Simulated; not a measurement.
## LiH with an H vacancy: Gradients around a point defect

Defect: an H vacancy, cell charge +1, 53 atoms; a supercell of LiH (rock salt type, Fm-3m) built from a Materials Project structure (computed, not necessarily an observed phase), with all atoms left at the host's positions.

Space group Fm-3m (No. 225); a = 12.0517 Å.

| site | Wyckoff | site symmetry | x | y | z |
| --- | --- | --- | --- | --- | --- |
| Li1 | 32f | .3m | 0.3333 | 0.8333 | 0.8333 |
| Li2 | 24e | 4m.m | 0.5000 | 0.0000 | 0.8333 |
| Li6 | 48h | m.m2 | 0.8333 | 0.1667 | 0.0000 |
| Li27 | 4a | m-3m | 0.0000 | 0.5000 | 0.5000 |
| H28 | 48i | m.m2 | 0.6667 | 0.1667 | 0.0000 |
| H31 | 32f | .3m | 0.8333 | 0.1667 | 0.1667 |
| H41 | 24e | 4m.m | 0.0000 | 0.5000 | 0.3333 |

One atom of each set is listed; the run and its k-mesh use a cell of 53 atoms with edges of 8.52, 8.52, 8.52 Å.

The vacancy sits at fractional position (0.5000, 0.0000, 0.0000).

All values are calculated (DFT, PBE, plane waves and PAW, scalar-relativistic, 420 eV cutoff, Γ-centred 3×3×3 k-points, Fermi–Dirac smearing 0.01 eV, cell charge +1), not measured.

V_zz is the principal component of the electric field gradient with the largest magnitude, η = (V_xx − V_yy)/V_zz and C_Q = eQV_zz/h.

Moments used: Q(7Li) = -40.10 mb; Q(2H) = 2.858 mb.

Q: What gradients do the nuclei at and around the defect feel?

A: The run is not spin-polarised.

| site | atoms alike | distance (Å) | V_zz (10²¹ V/m²) | η | C_Q (MHz) |
| --- | --- | --- | --- | --- | --- |
| Li2 | 6 | 2.01 | 0.20 | 0.00 | -0.193 |
| H28 | 12 | 2.84 | <0.005 | – | ≈0 |
| Li1 | 8 | 3.48 | <0.005 | – | ≈0 |
| H41 | 6 | 4.02 | <0.005 | – | ≈0 |
| Li6 | 12 | 4.49 | -0.024 | 0.68 | 0.023 |
| H31 | 8 | 4.92 | <0.005 | – | ≈0 |
| Li27 | 1 | 6.03 | 0.00 | – | 0 |

In the pure host every site is cubic and has no gradient, so all of these come from the defect and its images; values under about 0.05 can also be numerical noise.

The defect repeats with the cell of 53 atoms, so it feels its images. Li6, H31 and Li27 lie about as near to a second image as to the first, so V_zz and η there (zeros too) aren't those beside a lone defect. A uniform background compensates the cell's charge. The neighbours have not yet relaxed around the defect (largest force 0.97 eV/Å), and relaxing can change the values around it severalfold.

A run of the calculation behind this (53 atoms in its input) took 27 s on one thread of Arm Neoverse V1. Command: `dft run input.yaml --threads 1 --pin off --max-ram 2560MiB --backend cpu --events-out ev --progress --plain --runs-dir out`. The machine was shared, so the time is rough. The program was a development build.
